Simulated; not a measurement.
**YbAg: from pressures at one cell to lattice constants**

```
CELL_PARAMETERS angstrom
3.67870 0.00000 0.00000
0.00000 3.67870 0.00000
0.00000 0.00000 3.67870
ATOMIC_POSITIONS crystal
Yb 0.50000 0.50000 0.50000
Ag 0.00000 0.00000 0.00000
```

The cell is COD entry 2310067, as deposited and not checked against the literature; nothing was relaxed.

Where the f shell is localised, expect the real compound to differ from this run without U.

No spin–orbit coupling, which matters for the heavy atoms here.

All-electron LAPW, scalar-relativistic.

Settings: a Γ-centred 11×11×11 k mesh, Fermi–Dirac smearing of 0.05 eV, basis error target 0.5 meV/atom, no spin polarisation.

With PBE, a Birch–Murnaghan fit over five volumes gives V0 = 24.68 Å³/atom, B0 = 45.4 GPa and B0′ = 4.93. At the listed cell (24.89 Å³/atom) the functionals give these pressures:

```json
{"functional": "PBE", "P (GPa)": "-0.38"}
{"functional": "LDA", "P (GPa)": "-6.36"}
{"functional": "PBEsol", "P (GPa)": "-3.74"}
{"functional": "r²SCAN", "P (GPa)": "-2.28"}
```

Task: Taking the stiffness at this cell, B = B0 + B0′P = 43.5 GPa, to hold for all functionals, estimate each one's zero-pressure volume for this shape.

Result: Murnaghan's form from the cell, V0 = V (1 − B0′P/B)^(−1/B0′), gives PBEsol 23.17, r²SCAN 23.76 Å³/atom, against 24.68 for PBE; in length, PBEsol -2.1 %, r²SCAN -1.3 % from PBE. Each functional's own stiffness differs, by 20 to 30 % at times, and the shifts of volume are uncertain by as much. LDA lies too far from zero pressure for this estimate.

Cost: 8 timed runs behind this (inputs of 2 atoms) needed 35 to 44 s of wall time each (median 38 s), on one thread (processor not recorded). The program was a development build.
